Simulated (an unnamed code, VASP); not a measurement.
ZrB2 in VASP and in the unnamed code

```xyz
3
Lattice="3.1710 0.0000 0.0000 -1.5855 2.7462 0.0000 0.0000 0.0000 3.5423" Properties=species:S:1:pos:R:3 pbc="T T T"
Zr    0.0000    0.0000    0.0000
B     0.0000    1.8308    1.7711
B     1.5855    0.9154    1.7711
```

Alike in both runs: functional PBE; k mesh 15 × 15 × 12; occupations gaussian, width 0.1 eV; no spin polarisation.

The unnamed code relaxed the structure, and its values are those at the end. VASP's run is a single point on that final structure, the one shown.

```csv
,VASP,unnamed code
version,VASP 6.6.1,unnamed code
potentials or method,"VASP PAW PBE potentials, release 64 (Zr_sv, B)","scalar-relativistic, plane waves, PAW"
plane-wave cutoff (eV),520,420
valence electrons in the cell,18,18
```

|  | VASP | unnamed code | unnamed code less VASP |
| --- | --- | --- | --- |
| gap on the k mesh at the Fermi level (eV) | none | none | - |
| pressure (GPa) | 0.2 | 0.0 | -0.14 |

A gap of «none» marks a metal or a gap that the smearing closes.
